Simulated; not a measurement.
Crystal: NbTe2.

```
Te Nb
1.0
     3.72046    0.00000    0.00000
    -1.86023    3.22202    0.00000
     0.00000    0.00000    7.14827
Te Nb
2 1
Cartesian
  0.0000 2.1480 1.8183
  1.8602 1.0740 5.3300
  0.0000 0.0000 0.0000
```

Measurements of this composition are mostly on another form, of space group No. 12.

Base run:

| Quantity | Value |
| --- | --- |
| Program | unnamed code |
| Functional | LDA |
| Potentials or basis | built-in PAW |
| Cutoff | 420 eV (not typed: the program's choice for these potentials) |
| k mesh | 8 × 8 × 4 |
| Occupations | fermi-dirac, width 0.05 eV |
| Spin | no spin polarisation |

Its results: band gap on the k mesh none (metal or under the smearing width); pressure -5.1 GPa; largest force 0.313 eV/Å.

Question: The run is repeated on the same cell with these changes: functional from LDA to PBEsol. What comes out?

Answer: Band gap on the k mesh none (metal or under the smearing width); pressure -3.5 GPa; largest force 0.131 eV/Å.

PBEsol binds less tightly than LDA, so the same cell stands under more pressure.

Caveats: spin-orbit coupling is left out, which moves the levels of the heavy elements; the PAW data sets come from PBE, with cores solved anew for the run's functional, which leaves a small shift of forces and pressure; this functional lacks dispersion, which binds the layers, so the pressure and a relaxed spacing across them are unreliable (some runs).

Wall-clock times with 3 atoms in the input: PBEsol band structure, 22 s; LDA band structure, 25 s. They ran on 2 threads of AMD EPYC (Zen 3). Launch command: `dft run input.yaml --threads 2 --pin off --max-ram 5632MiB --backend cpu --events-out ev --progress --plain --runs-dir out`. This isn't a like-for-like benchmark. The hosts were shared, and the program was a development build.
